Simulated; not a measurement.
BCl3 on a (100) slab of Al (Fm-3m (No. 225)), 4 planes, outer planes Al (top) and Al (bottom), 1 a cell of 31.7 Å², relaxed and still whole (its atoms last):

```
Al B Cl
1.0
     5.63242    0.00000    0.00000
     0.00000    5.63242    0.00000
     0.00000    0.00000   26.98689
Al B Cl
16 1 3
Direct
  0.25000 0.25000 0.29644
  0.25000 0.75000 0.29644
  0.75000 0.25000 0.29644
  0.75000 0.75000 0.29644
  0.50000 0.50000 0.37023
  0.50000 0.00000 0.37023
  0.00000 0.50000 0.37023
  0.00000 0.00000 0.37023
  0.74963 0.74978 0.44160
  0.74945 0.25062 0.44160
  0.25036 0.74971 0.44156
  0.25030 0.25048 0.44162
  0.00040 0.99999 0.51742
  0.99974 0.50070 0.51777
  0.49968 0.00025 0.51777
  0.50017 0.50004 0.51811
  0.88614 0.12653 0.67563
  0.14948 0.24135 0.65133
  0.76682 0.86495 0.65142
  0.74030 0.27507 0.72358
```

Computed with an electronic-structure code, DFT PBE+D3(BJ), scalar-relativistic, plane waves, PAW. Plane waves to 420 eV, a k mesh through Γ of 4×4×1 on the computed 20-atom cell and Gaussian smearing (0.10 eV); no spin polarisation. A dipole correction removes the field between periodic images along c.

It binds with 0.34 eV a molecule against the clean slab and the free molecule (no zero-point or thermal terms); its shortest contact is Cl–Al 3.92 Å. Take first-order desorption with no barrier to adsorption, no reaction on the face and an assumed prefactor of 10^13 s⁻¹.

(1) How long does a molecule stay at 300 K?

(2) Where does its peak lie in a desorption experiment heated at 5 K/s?

(3) Is this physisorption or chemisorption?

Spin polarisation was left out, and a magnetic state may lie lower.

Answers

(1) τ = ν⁻¹·exp(E/k_BT) with k_BT = 0.0259 eV: E/k_BT = 13.2, so τ ≈ 5×10^-8 s. At about one hit a site a second (10⁻⁶ mbar) the coverage is near τ × 1 s⁻¹, so a layer needs roughly 2×10^1 mbar.

(2) The peak obeys E/(k_B·T_p²) = (ν/β)·exp(−E/k_BT_p). Solving gives T_p ≈ 132 K (E/k_BT_p = 29.8). An error of 0.1 eV in E moves it by about 39 K, and larger molecules have larger prefactors, which lowers it.

(3) The tightest contact, Cl–Al 3.92 Å, is 1.76 times the sum of covalent radii, and deformation and lateral interaction add up to -0.10 eV; under 0.01 e cross the plane between them. This is physisorption.

Wall-clock times, where recorded: PBE+D3(BJ) cell relaxation, 2.6 s on 2 threads; PBE+D3(BJ) single point (3 runs, 4 to 20 atoms), 5.6 to 17 s each on 2 threads; PBE+D3(BJ) relaxation (5 runs, 4 to 20 atoms), 14 s to 6.2 min each on 2 to 4 threads. They ran on Arm Neoverse V1 or Intel Xeon 6975P-C (Granite Rapids). Launch command of the longest: `dft run input.yaml --threads 2 --pin off --max-ram 6144MiB --backend cpu --events-out ev --progress --plain --runs-dir out`. Each time covers all that its run computed. The hosts were shared with other jobs. The program was a development build.
